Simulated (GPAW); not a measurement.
# SiC (Moissanite 3C) (F-43m) in GPAW: convergence with grid spacing (A)

Aim: find how far grid spacing (A) must go before the results for SiC (Moissanite 3C) settle, at LDA. This setting moves, with any that are tied to it; all else stays.

Everything below comes from runs of GPAW 26.7.0. Logs are shortened: lines on timing, memory, paths and dates and some standing lists are left out, and cuts for length are marked. The log counts tension as positive stress, the text compression.

## 1. The crystal as given

The structure is cubic, space group F-43m (No. 216). The conventional cell has a = 4.358 Å, b = 4.358 Å, c = 4.358 Å, α = 90.00°, β = 90.00°, γ = 90.00°. Si (site symmetry -43m) is surrounded by 4 C at 1.89 Å. C (site symmetry -43m) is surrounded by 4 Si at 1.89 Å.

## 2. With grid spacing (A) 0.26

The input, run.py:

```python
from ase.dft.bandgap import bandgap
from ase.io import read, write
from gpaw import GPAW

atoms = read('POSCAR')

calc = GPAW(mode='fd',
            h=0.26,
            xc='LDA',
            kpts={'size': (10, 10, 10), 'gamma': True},
            occupations={'name': 'fermi-dirac', 'width': 0.05},
            nbands=11,
            convergence={'density': 1e-05, 'energy': 1e-05},
            maxiter=100,
            txt='gpaw.txt')
atoms.calc = calc
energy = atoms.get_potential_energy()
forces = atoms.get_forces()
calc.write('gs.gpw')
write('result.traj', atoms)
print(f'Energy: {energy:.6f} eV')
print('Forces (eV/A):')
print(forces.round(4))
print('Fermi level:', round(calc.get_fermi_level(), 4), 'eV')
print(f'Gap: {bandgap(calc)[0]:.4f} eV, direct: {bandgap(calc, direct=True)[0]:.4f} eV')
```

The input, POSCAR:

```
SiC
1.0
    0.0000000000      2.1790000000      2.1790000000
    2.1790000000      0.0000000000      2.1790000000
    2.1790000000      2.1790000000      0.0000000000
Si C
1 1
Direct
    0.0000000000      0.0000000000      0.0000000000
    0.7500000000      0.7500000000      0.7500000000
```

Potentials or basis: the program's PAW data sets (release 1.2.1) made for this functional, fd.

Command:

```console
$ OMP_NUM_THREADS=1 python run.py
```

gpaw.txt:

```text
__  _  _
 | _ |_)|_||  |
 |__||  | ||/\| - 26.7.0

Input parameters:
  mode=FD(),
  convergence={'density': 1e-05, 'energy': 1e-05},
  h=0.26,
  kpts=MonkhorstPack(size=(10, 10, 10), gamma=True),
  maxiter=100,
  nbands=11,
  occupations=Occupations(name='fermi-dirac', width=0.05),
  xc=XC(name='LDA')

Diagonalizing LCAO Hamiltonian
Converting LCAO to fd mode

                 C

       Si

Atoms  # Å, Bohr magnetons
|   | symbol |        x |        y |        z |    initial magnetic moments |
|---|--------|----------|----------|----------|-----------------------------|
| 0 |     Si | 0.000000 | 0.000000 | 0.000000 | ( 0.0000,  0.0000,  0.0000) |
| 1 |      C | 3.268500 | 3.268500 | 3.268500 | ( 0.0000,  0.0000,  0.0000) |

Unit cell  # Å
| periodic |        x |        y |        z |  lengths |    angles |
|----------|----------|----------|----------|----------|-----------|
|      yes | 0.000000 | 2.179000 | 2.179000 | 3.081571 | 60.000000 |
|      yes | 2.179000 | 0.000000 | 2.179000 | 3.081571 | 60.000000 |
|      yes | 2.179000 | 2.179000 | 0.000000 | 3.081571 | 60.000000 |

Number of symmetries: 24
Symmetry operations  # r_c * U_cc + t_c -> r_c
|    | kind |            matrix            |
|----|------|------------------------------|
|  0 |  E   |  1, 0, 0,  0, 1, 0,  0, 0, 1 |
|  1 |  σ   |  1, 0, 0,  0, 0, 1,  0, 1, 0 |
|  2 |  σ   |  1, 0,-1,  0, 1,-1,  0, 0,-1 |
|  3 |  C3  |  1, 0,-1,  0, 0,-1,  0, 1,-1 |
|  4 |  C3  |  1,-1, 0,  0,-1, 1,  0,-1, 0 |
|  5 |  σ   |  1,-1, 0,  0,-1, 0,  0,-1, 1 |
|  6 |  σ   |  0, 1, 0,  1, 0, 0,  0, 0, 1 |
|  7 |  C3  |  0, 1, 0,  0, 0, 1,  1, 0, 0 |
|  8 |  C2  |  0, 1,-1,  1, 0,-1,  0, 0,-1 |
|  9 |  S4  |  0, 1,-1,  0, 0,-1,  1, 0,-1 |
| 10 |  C3  |  0, 0, 1,  1, 0, 0,  0, 1, 0 |
| 11 |  σ   |  0, 0, 1,  0, 1, 0,  1, 0, 0 |
| 12 |  S4  |  0, 0,-1,  1, 0,-1,  0, 1,-1 |
| 13 |  C3  |  0, 0,-1,  0, 1,-1,  1, 0,-1 |
| 14 |  S4  |  0,-1, 1,  1,-1, 0,  0,-1, 0 |
| 15 |  C2  |  0,-1, 1,  0,-1, 0,  1,-1, 0 |
| 16 |  C3  |  0,-1, 0,  1,-1, 0,  0,-1, 1 |
| 17 |  S4  |  0,-1, 0,  0,-1, 1,  1,-1, 0 |
| 18 |  S4  | -1, 1, 0, -1, 0, 1, -1, 0, 0 |
| 19 |  C3  | -1, 1, 0, -1, 0, 0, -1, 0, 1 |
| 20 |  C3  | -1, 0, 1, -1, 1, 0, -1, 0, 0 |
| 21 |  S4  | -1, 0, 1, -1, 0, 0, -1, 1, 0 |
| 22 |  σ   | -1, 0, 0, -1, 1, 0, -1, 0, 1 |
| 23 |  C2  | -1, 0, 0, -1, 0, 1, -1, 1, 0 |

BZ-sampling:
  Number of BZ points: 1000
  Number of IBZ points: 47

  Monkhorst-Pack size: [10, 10, 10]
  Monkhorst-Pack shift: [0.05, 0.05, 0.05]

K-points  # in reciprocal-cell coordinates
|     |                                coordinates |     weight |
|-----|--------------------------------------------|------------|
|   0 | (  0.00000000,   0.00000000,   0.00000000) | 0.00100000 |
|   1 | (  0.10000000,   0.10000000,   0.00000000) | 0.00600000 |
|   2 | (  0.10000000,   0.10000000,   0.10000000) | 0.00800000 |
|   3 | (  0.20000000,   0.10000000,   0.10000000) | 0.01200000 |
|   4 | (  0.20000000,   0.20000000,   0.00000000) | 0.00600000 |
|   5 | (  0.20000000,   0.20000000,   0.10000000) | 0.02400000 |
|   6 | (  0.20000000,   0.20000000,   0.20000000) | 0.00800000 |
|   7 | (  0.30000000,   0.20000000,   0.10000000) | 0.02400000 |
|   8 | (  0.30000000,   0.20000000,   0.20000000) | 0.02400000 |
|   9 | (  0.30000000,   0.30000000,   0.00000000) | 0.00600000 |
| ... |                                            |            |
|  46 | (  0.50000000,   0.50000000,   0.50000000) | 0.00400000 |

Uniform wave function grid shape: (np.int64(8), np.int64(8), np.int64(8))
Spin-components: 1 (collinear spins)
Bands:           11
Projectors:      10
Spin-degeneracy: 2
Datatype:        complex128

Parallelization:
  kpt:    1
  domain: 1
  band:   1

Density:
  Valence electrons: 8.0
  Components: 1
  Grid points: [8 8 8]
  Charge: 0.0  # |e|

Potential:
  Grid points: [8 8 8]

species:
  Si:
    name:    Silicon
    Z:       14.0
    valence: 4
    core:    10
    charge:  0.0  # [|e|]
    compensation charges:
      type: gauss
      rc: 0.33  # [Å]
      lmax: 2
    cutoffs:
      filter: 1.86  # [Å]
      core: 2.06  # [Å]
    projectors
    | kind |    occ | energy [eV] | rcut [Å] |
    |------|--------|-------------|----------|
    |   3s |  2.000 |     -10.878 |    1.058 |
    |   3p |  2.000 |      -4.162 |    1.058 |
    |    s |        |      16.334 |    1.058 |
    |    p |        |      23.049 |    1.058 |
    |    d |        |       0.000 |    1.058 |

    Using partial waves for Si as LCAO basis

  C:
    name:    Carbon
    Z:       6.0
    valence: 4
    core:    2
    charge:  0.0  # [|e|]
    compensation charges:
      type: gauss
      rc: 0.20  # [Å]
      lmax: 2
    cutoffs:
      filter: 1.14  # [Å]
      core: 1.14  # [Å]
    projectors
    | kind |    occ | energy [eV] | rcut [Å] |
    |------|--------|-------------|----------|
    |   2s |  2.000 |     -13.639 |    0.635 |
    |   2p |  2.000 |      -5.414 |    0.635 |
    |    s |        |      13.573 |    0.635 |
    |    p |        |      21.797 |    0.635 |
    |    d |        |       0.000 |    0.635 |

    Using partial waves for C as LCAO basis

Reference energy: -8877.515721  # eV

eigensolver:
  PPCG
  Converge bands: occupied
  niter=2

density mixing:
  MSR1-Mixer
  Pratt-step length: 0.05
  Maximum mixing coefficient: 0.75
  Old densities: 10
  SVD Regularization: 0.005
  Good broyden scale: 1.0
  Trust region scale: 1.0
  Backstep threshold: 4.0
  History deletion threshold: 6.0
  Fourier metric: weight=20.0, sigma=0.015

occupation numbers:
  Fermi-Dirac:
    width: 0.0500  # eV

FastPoissonSolver using
    Stencil: 12*3+1=37 point O(h^6) finite-difference Laplacian
    FFT axes: [np.int64(0), np.int64(1), np.int64(2)]
    FST axes: []

xc functional:
  name: None
interpolation: tri-quintic # 5. degree polynomial

convergence criteria:
- Maximum integral of absolute [dens]ity change: 1e-05 electrons / valence electron
- Maximum [total energy] change in last 3 cyles: 1e-05 eV / valence electron
- Maximum integral of absolute [eigenst]ate change: 4e-08 eV^2 / valence electron
maximum number of iterations: 100

SCF iterations
|iter     | |      energy | eigst |  dens |
|---------|-|-------------|-------|-------|
|iter:   1| |  -19.072970 | +0.96 |       |
|iter:   2| |  -93.338381 | +2.46 | -0.58 |
|iter:   3| | -557.901890 | +1.17 | -0.20 |
|iter:   4| |  -22.303155 | +1.63 | +0.26 |
|iter:   5| |  -41.003973 | +1.00 | -0.45 |
|iter:   6| |  -96.709514 | +2.29 | -0.50 |
|iter:   7| |  -97.712522 | +0.29 | -0.25 |
|iter:   8| |  -97.907233 | -1.34 | -0.24 |
|iter:   9| |  -91.395375 | -0.87 | -0.24 |
|iter:  10| |  -81.813880 | -0.53 | -0.27 |
|iter:  11| |  -92.305848 | -0.44 | -0.27 |
[... 28 lines left out ...]
|iter:  40| |  -48.498887 | -4.75 | -1.86 |
|iter:  41| |  -48.495813 | -4.51 | -1.75 |
|iter:  42| |  -48.490344 | -4.30 | -1.95 |
|iter:  43| |  -48.485201 | -3.98 | -2.02 |
|iter:  44| |  -48.482458 | -3.98 | -2.27 |
|iter:  45| |  -48.482389 | -5.52 | -2.52 |
|iter:  46| |  -48.482081 | -4.99 | -2.52 |
|iter:  47| |  -48.481971 | -5.00 | -2.71 |
|iter:  48| |  -48.482174 | -4.75 | -2.88 |
|iter:  49| |  -48.482153 | -6.44 | -3.04 |
|iter:  50| |  -48.482190c| -5.72 | -3.18 |
|iter:  51| |  -48.482521 | -5.28 | -2.95 |
|iter:  52| |  -48.482185 | -5.78 | -2.39 |
|iter:  53| |  -48.482214 | -6.63 | -3.32 |
|iter:  54| |  -48.482234c| -6.99 | -3.74 |
|iter:  55| |  -48.482234c| -7.73c| -4.60 |
|iter:  56| |  -48.482233c| -8.17c| -4.70 |
|iter:  57| |  -48.482233c| -8.75c| -5.44c|

Converged in 57 steps
Energy contributions relative to reference atoms: (reference = -8877.515721)

Energy contributions:
  Kinetic:         110.535352
  Coulomb:        -145.212623
  Zero:             57.061397
  External:          0.000000
  Xc:              -70.853482
  Entropy:          -0.025755
  Spinorbit:         0.000000
  ----------------------------
  Free energy:     -48.495111
  Extrapolated:    -48.482233

dipole moment: (-7.752469, -7.752469, -7.752469)  # |e|*Ang

Fermi level: 8.368
Eigenvalues  # (at kpt = [0.000, 0.000, 0.000])
| band index |      eig [eV] | occ [0-2] |
|------------|---------------|-----------|
|          0 |        -7.051 |     2.000 |
|          1 |         6.665 |     2.000 |
|          2 |        10.238 |     0.000 |
|          3 |        10.238 |     0.000 |
|          4 |        11.168 |     0.000 |
|          5 |        14.910 |     0.000 |
|          6 |        14.910 |     0.000 |
|          7 |        14.992 |     0.000 |
|          8 |        19.206 |     0.000 |
|          9 |        21.977 |     0.000 |
|         10 |        21.977 |     0.000 |

No gap
No difference between direct/indirect transitions

Forces  # eV/Ang
|        x |        y |        z |
|----------|----------|----------|
|  0.00000 |  0.00000 | -0.00000 |  # Si   0
| -0.00000 | -0.00000 | -0.00000 |  # C    1

# Writing to gs.gpw (mode='')
```

It took 18 s on 1 thread of Arm Neoverse V2, shared host; peak memory 0.12 GiB.

What came out:

| Property | Result |
| --- | --- |
| Free energy | -48.4951 eV |
| Band gap on the k mesh | none (metal or under the smearing width) |

## 3. With grid spacing (A) 0.23

Edit run.py of step 2 so:

```diff
@@ -7,3 +7,3 @@
 calc = GPAW(mode='fd',
-            h=0.26,
+            h=0.23,
             xc='LDA',
```

POSCAR is that of step 2.

Potentials or basis: the program's PAW data sets (release 1.2.1) made for this functional, fd.

Command:

```console
$ OMP_NUM_THREADS=1 python run.py
```

Run time: 8.2 s. Hardware: 1 thread of Arm Neoverse V2, shared host; peak memory 0.15 GiB.

Results:

| Item | Value |
| --- | --- |
| Free energy | -16.5617 eV |
| Band gap on the k mesh | 1.33 eV, indirect (least direct gap 4.52 eV) |

## 4. With grid spacing (A) 0.2

Edit run.py of step 3 so:

```diff
@@ -7,3 +7,3 @@
 calc = GPAW(mode='fd',
-            h=0.23,
+            h=0.2,
             xc='LDA',
```

POSCAR is that of step 3.

Command:

```console
$ OMP_NUM_THREADS=1 python run.py
```

It took 8.2 s on 1 thread of Arm Neoverse V2, shared host; peak memory 0.15 GiB.

It converged, with:

```yaml
Free_energy: -16.5617 eV
Band_gap_on_the_k_mesh: 1.33 eV, indirect (least direct gap 4.52 eV)
```

## 5. With grid spacing (A) 0.18

Edit run.py of step 4 so:

```diff
@@ -7,3 +7,3 @@
 calc = GPAW(mode='fd',
-            h=0.2,
+            h=0.18,
             xc='LDA',
```

POSCAR is that of step 4.

Command:

```console
$ OMP_NUM_THREADS=1 python run.py
```

It took 8.2 s on 1 thread of Arm Neoverse V2, shared host; peak memory 0.15 GiB.

The run converged. Its results:

```
Free energy            : -16.5617 eV
Band gap on the k mesh : 1.33 eV, indirect (least direct gap 4.52 eV)
```

## 6. With grid spacing (A) 0.16

Edit run.py of step 5 so:

```diff
@@ -7,3 +7,3 @@
 calc = GPAW(mode='fd',
-            h=0.18,
+            h=0.16,
             xc='LDA',
```

POSCAR is that of step 5.

Potentials or basis: the program's PAW data sets (release 1.2.1) made for this functional, fd.

Command:

```console
$ OMP_NUM_THREADS=1 python run.py
```

Run time: 16 s. Hardware: 1 thread of Arm Neoverse V2, shared host; peak memory 0.2 GiB.

It converged, with:

- Free energy: -16.6014 eV
- Band gap on the k mesh: 1.31 eV, indirect (least direct gap 4.51 eV)

## 7. With grid spacing (A) 0.14

Edit run.py of step 6 so:

```diff
@@ -7,3 +7,3 @@
 calc = GPAW(mode='fd',
-            h=0.16,
+            h=0.14,
             xc='LDA',
```

POSCAR is that of step 6.

Command:

```console
$ OMP_NUM_THREADS=1 python run.py
```

It took 16 s on 1 thread of Arm Neoverse V2, shared host; peak memory 0.2 GiB.

Results (log left out):

```
Free energy            : -16.6014 eV
Band gap on the k mesh : 1.31 eV, indirect (least direct gap 4.51 eV)
```

## 8. With grid spacing (A) 0.12

Edit run.py of step 7 so:

```diff
@@ -7,3 +7,3 @@
 calc = GPAW(mode='fd',
-            h=0.14,
+            h=0.12,
             xc='LDA',
```

POSCAR is that of step 7.

Command:

```console
$ OMP_NUM_THREADS=1 python run.py
```

Run time: 28 s. Hardware: 1 thread of Arm Neoverse V2, shared host; peak memory 0.27 GiB.

It converged, with:

```
Free energy            : -16.6096 eV
Band gap on the k mesh : 1.31 eV, indirect (least direct gap 4.51 eV)
```

## 9. Result

```
grid spacing (A)  energy less the tightest run, at zero smearing (meV/atom)  gap on the mesh (eV)  SCF cycles  CPU time (s)  peak memory (GiB)
            0.26                                                  -15936.32                 0.000          57            18               0.12
            0.23                                                      23.96                 1.332          10           8.2               0.15
             0.2                                                      23.96                 1.332          10           8.2               0.15
            0.18                                                      23.96                 1.332          10           8.2               0.15
            0.16                                                       4.10                 1.315          10            16                0.2
            0.14                                                       4.10                 1.315          10            16                0.2
            0.12                                                       0.00                 1.313          10            28               0.27
```

Against the tightest run, the gap on the mesh stays within 0.01 eV from 0.16 on. Not settled before the last step: the energy (to 1 meV/atom). The tightest run that finished is the yardstick and may itself not be fully converged.

Caveats: the real-space grid adds noise to forces.
